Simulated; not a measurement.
## SnIr: pressure against volume

SnIr, P6_3/mmc, a = 4.033 Å, c = 5.659 Å. The structure is a COD entry; whether it is the stable form wasn't checked. The program: PBE, PAW, 420 eV, Γ-centred 12×12×8 mesh on 4 atoms, Gaussian smearing 0.10 eV; no spin polarisation. Shape and atoms are relaxed at each volume; pressure is positive in compression.

| V (Å³/atom) | P (GPa) |
| --- | --- |
| 17.535 | 26.67 |
| 18.133 | 18.13 |
| 18.731 | 10.98 |
| 19.329 | ? |
| 19.927 | -0.02 |
| 20.524 | -4.20 |
| 21.122 | -7.67 |
| 21.919 | -11.40 |

Problem. Take V0 = 19.927 Å³/atom, count pressures from its P0 = -0.02 GPa, fit the third-order Birch–Murnaghan form to the other rows, and predict the missing pressure.

Solution. With the Eulerian strain f = ½[(V0/V)^(2/3) − 1] and y = (P − P0)/[3f(1 + 2f)^(5/2)], the form is the line y = B0 + 1.5 B0 (B0′ − 4) f. Rows (f, y): 0.04450, 161.5; 0.03246, 159.3; 0.02106, 157.0; -0.00974, 150.3; -0.01904, 147.6; -0.03077, 144.5. Means f = 0.006412, y = 153.37; Σ(Δf)² = 0.004635, ΣΔfΔy = 1.044; the slope is their ratio. y = 151.9 + 225.1 f GPa, so B0 = 151.9 GPa and B0′ = 4 + 2 × (225.1)/(3 × 151.9) = 4.99. At V = 19.329, f = 0.01026, y = 154.21 and P = 4.97 GPa. The run gave 4.99 GPa, so the fit is 0.02 GPa too low, within the rms miss on the fitted rows (0.03 GPa).

Spin–orbit coupling is left out, which can shift energies with elements as heavy as these.

Wall time of the runs with 4 atoms in the input, where recorded: PBE fixed-volume relaxation (7 runs), 32 to 53 s each; PBE cell relaxation, 58 s. They ran on one thread of Intel Xeon Platinum 8488C (Sapphire Rapids). Each time covers all that its run computed. The hosts were shared, so the times are rough. The program was a development build.
